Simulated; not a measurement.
## CdIn2SeS3 — coordination and 115In quadrupole coupling

Cell: a computed structure from the Materials Project (it need not be an observed phase).

Space group Imm2 (No. 44); a = 7.8785, b = 7.9353, c = 11.1809 Å.

```
site  Wyckoff  site symmetry       x       y       z
 Cd1       2b            mm2  0.0000  0.5000  0.1164
 Cd2       2a            mm2  0.0000  0.0000  0.8765
 In3       4d            m..  0.5000  0.2497  0.0035
 In5       4c            .m.  0.2561  0.0000  0.2501
  Se       4d            m..  0.0000  0.2336  0.2587
  S9       4c            .m.  0.2714  0.5000  0.9898
 S11       4d            m..  0.5000  0.7690  0.2407
 S13       4c            .m.  0.7291  0.0000  0.0107
```

One atom of each set is listed; the run and its k-mesh use a cell of 14 atoms with edges of 7.91, 7.91, 7.91 Å.

Method: Kohn–Sham DFT, r2SCAN, plane waves and PAW, scalar-relativistic, 500 eV cutoff, Γ-centred 5×5×5 k-points, Fermi–Dirac smearing 0.02 eV.

Q(115In) = 772.0 mb.

(1) Rank these In sites by |C_Q|, smallest first.
A. In3: 5 S at 2.66–2.69 Å, 1 Se at 2.74 Å
B. In5: 4 S at 2.66–2.69 Å, 2 Se at 2.74 Å

Answers

(1) B (34.7 MHz, η = 0.84), A (39.6 MHz, η = 0.67).

Like point charges on the first shell alone (each adding as 1/d³) would give the same order.

Without spin–orbit coupling (the program notes it for In) the gradients can shift by some per cent, and by up to a factor of two, as the program warns.

Timing: the run behind this (14 atoms in its input) took 2.2 min (wall time) on one thread of Intel Xeon 6975P-C (Granite Rapids). The command was `dft run input.yaml --threads 1 --pin off --max-ram 2560MiB --backend cpu --events-out ev --progress --plain --runs-dir out`. The host was shared, and the program was a development build.
